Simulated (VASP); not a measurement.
# Vacuum levels of a slab or layer: dipole correction along an axis in the plane

IDIPOL has to name the axis that points through the vacuum.

Each of these inputs has this fault, where another one for the same material works. The last column compares the two results.

| Material | Functional | What happens |
|---|---|---|
| AlAs, slab | RPBE | warning: no field-free region found |
| GaP, slab | revPBE | warning: no field-free region found |
| TiAl, slab | RPBE | energy higher by 69287.7 meV/atom; forces off by up to 1.763 eV/Å |
| BN, slab | revPBE | energy lower by 1497.7 meV/atom; forces off by up to 10.927 eV/Å |
| GaN, slab | PBEsol | not converged after 150 steps |
| NbAs, slab | PBE | energy lower by 23744.3 meV/atom; forces off by up to 30.368 eV/Å |
| AlN, slab | SCAN | energy lower by 1371.7 meV/atom; forces off by up to 9.160 eV/Å |
| Al₂Au, slab | PBEsol | energy lower by 78.6 meV/atom; forces off by up to 0.220 eV/Å |

The input for AlAs that works:

INCAR:
```
SYSTEM = AlAs
PREC     = Accurate       ! precision mode
ENCUT    = 310            ! plane-wave cutoff, eV
EDIFF    = 1E-7           ! SCF threshold, eV
ISMEAR   = 0              ! smearing method
SIGMA    = 0.1            ! smearing width, eV
LREAL    = .FALSE.        ! projectors in reciprocal space
LASPH    = .TRUE.         ! aspherical terms in the spheres
ALGO     = Normal         ! electronic algorithm
NELM     = 150            ! most SCF steps
LWAVE    = .FALSE.        ! write WAVECAR
LCHARG   = .FALSE.        ! write CHGCAR
GGA      = RP             ! functional
KPAR     = 4            
LVHAR    = .TRUE.       
LVACPOTAV= .TRUE.       
LDIPOL   = .TRUE.       
IDIPOL   = 3            
DIPOL    = 0.5 0.5 0.5  
AMIN     = 0.01          
```

KPOINTS:
```
Automatic mesh
0
Gamma
  6 6 1
  0 0 0
```

POSCAR:
```
AlAs
1.0
    4.0818630888      0.0000000000      0.0000000000
   -2.0409315445      3.5349971297      0.0000000000
    0.0000000000      0.0000000000     19.1660340705
As Al
2 2
Direct
    0.7500000000      0.8750000000      0.3913172633
    0.4166666667      0.2083333333      0.5652096420
    0.4166666667      0.2083333333      0.4347903579
    0.0833333334      0.5416666667      0.6086827367
```

Commands:
```
cat potpaw_PBE.64/As/POTCAR potpaw_PBE.64/Al/POTCAR > POTCAR
mpirun -np 4 vasp_std > vasp.out
```

Changes against the working input:
```
- IDIPOL = 3
+ IDIPOL = 1
```

The working inputs serve as the yardstick here. Their own meshes and cutoffs needn't be converged.

Cost: 24 timed runs behind this (3 unconverged or failed) lasted 8.9 s to 2.1 h of wall time each (median 1.9 min), on 4 MPI ranks of various AMD EPYC and Intel Xeon processors. For example: RPBE relaxation (2 runs, 4 atoms), 4.5 to 13 min each; revPBE relaxation (2 runs, 4 to 6 atoms), 11 to 31 min each; PBEsol relaxation (2 runs, 6 atoms), 14 to 35 min each; PBE relaxation (8 atoms), 70 min; SCAN relaxation (6 atoms), 2.1 h. The times give a sense of scale, and aren't a controlled comparison. The hosts were shared with other jobs.
